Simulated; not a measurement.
The system is Al2O3.

```
CELL_PARAMETERS angstrom
4.83556 -2.75217 0.00000
4.83556 2.75217 0.00000
0.00000 0.00000 4.92453
ATOMIC_POSITIONS crystal
Al 0.00767 0.32864 0.93177
Al 0.67136 0.99233 0.93177
Al 0.32864 0.00767 0.43177
Al 0.99233 0.67136 0.43177
O 0.21910 0.78090 0.48915
O 0.10106 0.34116 0.58752
O 0.65884 0.89894 0.58752
O 0.34116 0.10106 0.08752
O 0.89894 0.65884 0.08752
O 0.78090 0.21910 0.98915
```

Measurements of this composition are mostly on another form, of space group No. 167.

| Property | Result |
| --- | --- |
| Program | unnamed code |
| Task | relaxation of cell and atoms |
| Functional | BLYP |
| Potentials or basis | built-in PAW |
| Cutoff | 420 eV (not typed: the program's choice for these potentials) |
| k mesh | 6 × 6 × 6 |
| Occupations | fermi-dirac, width 0.05 eV |
| Spin | no spin polarisation |

At the start: volume 13.11 Å³/atom.

**Question.** How do energy, volume and symmetry change on relaxing?

**Answer.** It ends after 11 steps and the volume is 13.77 Å³/atom (+5.1 %); space group Cmc2_1 (No. 36, to 0.05 Å).

The path:
| step | energy change (eV) | largest force (eV/Å) | volume (Å³) |
| --- | --- | --- | --- |
| 1 | 0.0000 | 0.1600 | 131.07 |
| 2 | -0.0627 | 0.0899 | 133.78 |
| 3 | -0.0803 | 0.0483 | 136.80 |
| 4 | -0.0799 | 0.0523 | 137.17 |
| 5 | -0.0802 | 0.0283 | 137.16 |
| 6 | -0.0804 | 0.0024 | 137.12 |
| 7 | -0.1127 | 0.0023 | 137.12 |
| 8 | -0.1113 | 0.0014 | 137.65 |
| 9 | -0.1136 | 0.0014 | 137.65 |
| 10 | -0.1134 | 0.0002 | 137.71 |
| 11 | -0.1136 | 0.0002 | 137.71 |

Final structure:
```cif
data_structure
_symmetry_space_group_name_H-M 'P 1'
_symmetry_Int_Tables_number 1
_cell_length_a 5.6292
_cell_length_b 5.6292
_cell_length_c 5.0289
_cell_angle_alpha 90.000
_cell_angle_beta 90.000
_cell_angle_gamma 59.789
_cell_volume 137.71
loop_
_atom_site_label
_atom_site_type_symbol
_atom_site_fract_x
_atom_site_fract_y
_atom_site_fract_z
_atom_site_occupancy
Al1 Al 0.01035 0.32791 0.93260 1
Al2 Al 0.67209 0.98965 0.93260 1
Al3 Al 0.32791 0.01035 0.43260 1
Al4 Al 0.98965 0.67209 0.43260 1
O1 O 0.21248 0.78752 0.48017 1
O2 O 0.10528 0.34218 0.59118 1
O3 O 0.65782 0.89472 0.59118 1
O4 O 0.34218 0.10528 0.09118 1
O5 O 0.89472 0.65782 0.09118 1
O6 O 0.78752 0.21248 0.98017 1
```

Caveat: the plane-wave basis is chosen anew once the cell has moved, so the energies of steps on either side of that aren't comparable; the pressure holds a Pulay correction of +0.6 GPa for the finite cutoff; the PAW data sets come from PBE, with cores solved anew for the run's functional, which leaves a small shift of forces and pressure.

Cost: the BLYP cell relaxation behind this (10 atoms in its input) took 79 s of wall time on 4 threads of Arm Neoverse V1, with a peak memory of 0.53 GiB. Command: `dft run input.yaml --threads 4 --pin off --max-ram 11264MiB --backend cpu --events-out ev --progress --plain --runs-dir out`. The host was shared, and the program was a development build.
